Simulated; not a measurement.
**Defect calculation, host AlP**

All numbers below come from DFT PBE, scalar-relativistic, plane waves, PAW. (420 eV cutoff, 3×3×3 k-mesh, Gaussian smearing of 0.01 eV, collinear spin in charge 0 alone)

Host crystal, relaxed:

```
CELL_PARAMETERS angstrom
0.00000 2.75367 2.75367
2.75367 0.00000 2.75367
2.75367 2.75367 0.00000
ATOMIC_POSITIONS crystal
Al 0.00000 0.00000 0.00000
P 0.75000 0.75000 0.75000
```

Supercell of 16 atoms, rows in host cell vectors: 0 -2 2; 0 0 2; -2 0 2. Atoms relax at the host's cell, keeping the symmetry that the supercell leaves at the site. The cell is small, so energies carry finite-size errors of tenths of an eV. The host's Kohn–Sham gap is 1.63 eV. Atoms are taken from and returned to the elements' standard states. Charged cells are corrected for image charges with the computed static dielectric tensor (mean 10.4) and aligned with the host's potential at far atoms (alignment terms reach 0.09 eV; the program doubts the alignment in some charges, where it is up to 0.09 eV). No band-filling term is added, and the Fermi level counts from the host's valence band top.

The defect is a foreign atom on an Al site at (0.000, 0.000, 0.000) of the host cell.

```tsv
charge	E_f at the valence band top (eV)	over the neutral state (eV)	moment (μB)	largest move (Å)	atoms near the site
+1	0.35	-1.29	0.00	0.05	4 P at 2.33 Å
0	1.64	0.00	0.11	0.03	4 P at 2.35 Å
-1	3.93	2.29	0.00	0.04	4 P at 2.35 Å
```

Among the charges computed the stable one is +1 at the valence band top, changing to 0 at 1.29 eV. In charge -1 the extra carrier would gain by moving to a band edge of the host, so it isn't bound in the gap. In charge 0, -1 the cell has partly filled bands: a level of the defect may be part filled, the carrier may sit in the host's bands, or levels may cross between the k points, so transitions that involve it are doubtful. Fractional moments come from partly filled bands of the small cell.

Which element is it? Judge by the nearest distance in charge 0 and covalent radii.
A. Si
B. H
C. Rb
D. Be
E. Cs

A. The nearest neighbour is P at 2.35 Å, and the summed covalent radii with P are 2.03 Å for Be, 3.51 Å for Cs, 1.38 Å for H, 3.27 Å for Rb, 2.18 Å for Si, so Si fits best. Bonds can miss such sums by a tenth of an ångström or more.

Timing: 7 of the runs behind this took 1.4 to 16 s of wall time each (median 5.6 s), on 1 to 4 threads of Arm Neoverse V1 or Arm Neoverse V2 (where recorded). For example: PBE single point, 2.6 s on 4 threads; PBE relaxation (3 runs), 6.7 to 16 s each on 4 threads. Launch command of the longest: `dft run input.yaml --threads 4 --pin off --max-ram 10240MiB --backend cpu --events-out ev --progress --plain --runs-dir out`. This isn't a like-for-like benchmark. Some machines were shared, so the times are rough. The program was a development build.
